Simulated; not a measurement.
Input and command of a plane-wave DFT calculation:

```yaml
crystal:
  lattice:
    - [9.0, 0.0, 0.0]
    - [0.0, 9.3, 0.0]
    - [0.0, 0.0, 4.9626717081]
  atoms:
    - { symbol: W, position: [0.5, 0.5, 0.0], spin: 1.5 }
    - { symbol: W, position: [0.5, 0.5, 0.465], spin: 1.5 }
basis:
  ecutwfc: 420
kpoints:
  mp_grid: { grid: [1, 1, 13] }
hamiltonian:
  xc: pbe
scf:
  occupations: { method: gaussian, width: 0.05 }
output:
  forces: true
  stress: true
  eigenvalues: true
  populations: true
  write_density: true
  write_potential: true
  elf: true
  volumetric_format: npy
magnetization:
  spin_polarized: true
relax:
  adjacent_minimum: "off"
  f_tol: 0.01
  max_steps: 45
  cell: { fix: [a, b, alpha, beta, gamma], stress_tol: 0.03 }
```

```bash
dft run input.yaml --threads 2 --pin off --max-ram 5120MiB --backend cpu --events-out ev --progress --plain --runs-dir out
```

Processor: Intel(R) Xeon(R) Processor @ 2.50GHz (Skylake/Cascade Lake), 2 threads, on a host shared with other jobs.

Problem. Estimate time, memory and problem size.

Solution. About 3.3 min on 2 threads of Intel(R) Xeon(R) Processor @ 2.50GHz (Skylake/Cascade Lake) (shared host), peak memory 0.65 GiB. It solves 20 bands at 7 k points (the mesh reduced by the symmetry that the task leaves, which can be less than the crystal's) with about 7885 plane waves (on the last cell), in 74 SCF iterations over 9 ionic steps.
